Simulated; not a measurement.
Crystal: WN2.

```
CELL_PARAMETERS angstrom
1.44500 0.83427 5.46667
-1.44500 0.83427 5.46667
0.00000 -1.66854 5.46667
ATOMIC_POSITIONS crystal
W 0.00000 0.00000 0.00000
N 0.82300 0.82300 0.82300
N 0.17700 0.17700 0.17700
```

| Item | Value |
| --- | --- |
| Program | unnamed code |
| Task | relaxation of cell and atoms |
| Functional | RPBE |
| Dispersion | D3(BJ) |
| Potentials or basis | built-in PAW |
| Cutoff | 420 eV (not typed: the program's choice for these potentials) |
| k mesh | 11 × 11 × 11 |
| Occupations | fermi-dirac, width 0.05 eV |
| Spin | no spin polarisation |

At the start: volume 13.18 Å³/atom.

Task: Where does the relaxation end?

Result: It ends after 19 steps and the volume is 11.08 Å³/atom (-15.9 %); space group R-3m (No. 166, to 0.05 Å).

Step by step:
```csv
step,energy change (eV),largest force (eV/Å),volume (Å³)
1,0.0000,0.5507,39.54
2,-0.0450,1.4805,34.84
3,-0.7935,2.0574,30.61
4,-1.6691,3.8226,27.14
5,-2.8758,3.7122,25.57
6,-4.4238,3.8425,25.48
7,-5.9162,3.0783,25.51
8,-7.0722,1.9876,28.08
9,-7.3452,0.8882,29.20
10,-7.4636,0.1687,30.85
11,-7.5162,0.1607,31.40
12,-7.5539,0.0247,32.57
13,-7.5564,0.0239,33.41
14,-7.5565,0.0384,33.41
15,-7.5566,0.0016,33.41
16,-7.5537,0.0017,33.41
17,-7.5544,0.0041,33.26
18,-7.5545,0.0002,33.25
19,-7.5540,0.0003,33.25
```

Final structure:
```
W N
1.0
     1.48022    0.85460    4.38046
    -1.48022    0.85460    4.38046
     0.00000   -1.70921    4.38046
W N
1 2
Cartesian
  0.0000 0.0000 0.0000
  0.0000 0.0000 9.8165
  0.0000 0.0000 3.3249
```

Caveat: the volume moved by over 15 %; the plane-wave basis is chosen anew once the cell has moved, so the energies of steps on either side of that aren't comparable; the pressure holds a Pulay correction of +0.5 GPa for the finite cutoff; the volume moved by -16 % from the deposited cell, more than functionals usually miss; pairwise dispersion overbinds metals, which lowers pressure and volume; the PAW data sets come from PBE, with cores solved anew for the run's functional, which leaves a small shift of forces and pressure.

Timing: a run of the RPBE+D3(BJ) cell relaxation behind this (3 atoms in its input) needed 73 s of wall time on one thread of Intel Xeon at 2.3 GHz, with a peak memory of 0.41 GiB. Command: `dft run input.yaml --threads 1 --pin off --max-ram 3584MiB --backend cpu --events-out ev --progress --plain --runs-dir out`. The host was shared with other jobs. The program was a development build.
